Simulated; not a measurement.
# What moves the field gradients of NaAlBr₄?

Cell of run 1: a Materials Project structure (computed, not necessarily an observed phase).

Space group Pnma (No. 62); a = 13.8099, b = 7.5219, c = 7.5243 Å.

| site | Wyckoff | site symmetry | x | y | z |
| --- | --- | --- | --- | --- | --- |
| Na | 4c | .m. | 0.1542 | 0.2500 | 0.4522 |
| Al | 4c | .m. | 0.3994 | 0.2500 | 0.2005 |
| Br9 | 4c | .m. | 0.4465 | 0.2500 | 0.9061 |
| Br13 | 8d | 1 | 0.3020 | 0.4942 | 0.2609 |
| Br21 | 4c | .m. | 0.0355 | 0.2500 | 0.1256 |

One atom of each set is listed.

All runs are DFT with the program (plane waves and PAW, scalar-relativistic unless spin–orbit coupling is named, Γ-centred meshes, Fermi–Dirac smearing where given) in this cell.

Run 1: PBE, atoms as given; 420 eV, 2×4×4 k-points, smearing 0.02 eV.
Run 2: r2SCAN, atoms as given; 500 eV, 2×4×4 k-points, smearing 0.02 eV.
Run 3: LDA, atoms as given; 420 eV, 2×4×4 k-points, smearing 0.02 eV.

```json
{"run": "1", "Na V_zz (η)": "0.33 (0.99)", "Br9 V_zz (η)": "26.3 (0.13)", "Br13 V_zz (η)": "26.1 (0.49)", "Br21 V_zz (η)": "28.4 (0.30)"}
{"run": "2", "Na V_zz (η)": "?", "Br9 V_zz (η)": "?", "Br13 V_zz (η)": "?", "Br21 V_zz (η)": "?"}
{"run": "3", "Na V_zz (η)": "-0.29 (0.92)", "Br9 V_zz (η)": "25.8 (0.13)", "Br13 V_zz (η)": "25.7 (0.51)", "Br21 V_zz (η)": "28.1 (0.31)"}
```

V_zz in 10²¹ V/m²; 4 of the 5 sets of like atoms are followed.

(1) Estimate the row of run 2.

## Answers

(1) Na: -0.36 (0.95); Br9: 25.2 (0.10); Br13: 25.3 (0.48); Br21: 27.4 (0.29). It lies nearest to run 3, from whose tensors on these sites it differs by 0.79 at most (largest principal value of the difference, on Br21). On some sites the largest principal value moves to another axis from run to run, and the sign of V_zz can flip with it. On Na η is near 1, so the change of sign is little more than a relabelling of axes.

Cost: 3 timed runs behind this (inputs of 24 atoms) took 96 s to 3.3 min of wall time each, on one thread of AMD EPYC 7R13 (Zen 3). Launch command: `dft run input.yaml --threads 1 --pin off --max-ram 2560MiB --backend cpu --events-out ev --progress --plain --runs-dir out`. The hosts were shared with other jobs. The program was a development build.
